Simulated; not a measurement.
**SbS: equation of state with PBE**

Slab: SbS, a slab with vacuum.

```xyz
4
Lattice="3.8694 0.0000 0.0000 0.0508 5.0076 0.0000 0.3727 1.0961 10.2976" Properties=species:S:1:pos:R:3 pbc="T T T"
Sb    3.0537    1.5976    5.9591
Sb    1.2392    4.5061    4.3384
S     1.1900    3.5815    6.5734
S     3.1029    2.5222    3.7242
```

```
Program             : unnamed code
Task                : equation of state
Functional          : PBE
Potentials or basis : built-in PAW
Cutoff              : 420 eV
Density cutoff      : 1680 eV
k mesh              : 7 × 6 × 3
Occupations         : fermi-dirac, width 0.05 eV
Spin                : no spin polarisation
```

```
Equilibrium volume                        : 49.70 Å³/atom
Bulk modulus at fixed shape and positions : 30 GPa
Pressure derivative of the bulk modulus   : 4.3
```

Energy against volume, from the lowest point:
```csv
volume (Å³/atom),energy (meV/atom)
46.890,16.54
47.888,6.60
48.886,1.24
49.883,0.00
50.881,2.45
51.879,8.22
52.876,16.98
```

All runs of the series together: 67 s on 2 threads of Arm Neoverse V2, with other jobs on the host.

Caveat: the cell was scaled at fixed shape and fractional positions, which overstates the stiffness of a crystal with free parameters, most of all of layers and chains. Spin-orbit coupling is left out, which matters for the levels of Sb.
